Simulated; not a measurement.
## Sensitivity of the gradients in Ba₃Nb₂CdO₉ to the input

This input was run with an electronic-structure code:

```yaml
crystal:
  lattice:
    - [5.9763303452, 0.0, 0.0]
    - [-2.9881651726, 5.1756539003, 0.0]
    - [0.0, 0.0, 7.379276]
  atoms:
    - { symbol: Ba, position: [0.0, 0.0, 0.0] }
    - { symbol: Ba, position: [0.3333333333, 0.6666666667, 0.668422] }
    - { symbol: Ba, position: [0.6666666667, 0.3333333333, 0.331578] }
    - { symbol: Nb, position: [0.3333333333, 0.6666666667, 0.169896] }
    - { symbol: Nb, position: [0.6666666667, 0.3333333333, 0.830104] }
    - { symbol: Cd, position: [0.0, 0.0, 0.5] }
    - { symbol: O, position: [0.176135, 0.823865, 0.313985] }
    - { symbol: O, position: [0.823865, 0.176135, 0.686015] }
    - { symbol: O, position: [0.176135, 0.35227, 0.313985] }
    - { symbol: O, position: [0.823865, 0.64773, 0.686015] }
    - { symbol: O, position: [0.64773, 0.823865, 0.313985] }
    - { symbol: O, position: [0.35227, 0.176135, 0.686015] }
    - { symbol: O, position: [0.5, 0.0, 0.0] }
    - { symbol: O, position: [0.0, 0.5, 0.0] }
    - { symbol: O, position: [0.5, 0.5, 0.0] }
kpoints:
  mp_grid: { grid: [5, 5, 3] }
scf:
  occupations: { method: tetrahedron_uncorrected }
  lower_state_search: light
hamiltonian:
  xc: pbe
  pseudopotentials: { kind: paw }
output:
  forces: true
  stress: true
  populations: true
  efg:
    quadrupole_moments_barn: { Ba: 0.236, Nb: -0.32, O: -0.02558 }
    contact_densities: true
```

It converged. Of its output the block on the nuclei alone is shown, without the SCF iterations, energies, forces and stress (one atom of each set):

```
--- PAW observables at the nuclei: V_zz in 10²¹ V/m², potentials from the cell's mean, atoms counted from 1 ---
  atom   1  Ba V_zz =    +0.083577   η = 0.0000   by run symmetry: allowed   C_q = +0.4769 MHz
            electrostatic potential = -9626.191607 V   contact ρ = 2065454.867017 e/Å³
  atom   2  Ba V_zz =    +0.762517   η = 0.0000   by run symmetry: allowed   C_q = +4.3513 MHz
            electrostatic potential = -9625.750364 V   contact ρ = 2065454.306728 e/Å³
  atom   4  Nb V_zz =    +1.419887   η = 0.0000   by run symmetry: allowed   C_q = -10.9865 MHz
            electrostatic potential = -6135.835850 V   contact ρ = 540931.766445 e/Å³
  atom   6  Cd V_zz =    -2.000529   η = 0.0000   by run symmetry: allowed
            electrostatic potential = -7709.402423 V   contact ρ = 1035854.404474 e/Å³
  atom   7  O  V_zz =    +1.751173   η = 0.0845   by run symmetry: allowed   C_q = -1.0831 MHz
            electrostatic potential = -627.210017 V   contact ρ = 2157.987349 e/Å³
  atom  13  O  V_zz =    +1.948689   η = 0.1480   by run symmetry: allowed   C_q = -1.2053 MHz
            electrostatic potential = -627.250372 V   contact ρ = 2157.380030 e/Å³
```

Question: Can these gradients be trusted, and how do they compare with a run on standard settings?

Answer: They agree with the standard run. Against the standard input the change is `scf.lower_state_search`: not typed → light; `scf.occupations.width`: 0.02 → not typed; `scf.occupations.method`: fermi_dirac → tetrahedron_uncorrected. A site carries the number of its first atom; V_zz in 10²¹ V/m².

```csv
site,atom,V_zz standard,η standard,V_zz here,η here
Ba1,1,0.083,0.00,0.084,0.00
Ba2,2,0.76,0.00,0.76,0.00
Nb,4,1.42,0.00,1.42,0.00
Cd,6,-2.00,0.00,-2.00,0.00
O7,7,1.75,0.08,1.75,0.08
O13,13,1.95,0.15,1.95,0.15
```

No V_zz moves by more than 0.01. The gap of 2.9 eV is far wider than the smearing, so the levels stay full or empty whatever the smearing's form; with a small gap this would fail. SCF iterations: 7 and 7. New warnings: band table not solved further.

On the reference run: The largest force is 0.5 eV/Å, so the atoms aren't at the calculated equilibrium and relaxing them would move these values. Without spin–orbit coupling (the program notes it for Ba, Cd and Nb) the gradients can shift by some per cent, and by up to a factor of two, as the program warns.

Time and hardware: of two timed runs behind this (inputs of 15 atoms), the shorter took 16 s of wall time and the longer 18 s, on one thread of Intel Xeon 6975P-C (Granite Rapids). Launch command: `dft run input.yaml --threads 1 --pin off --max-ram 2560MiB --backend cpu --events-out ev --progress --plain --runs-dir out`. The hosts were shared, and the program was a development build.
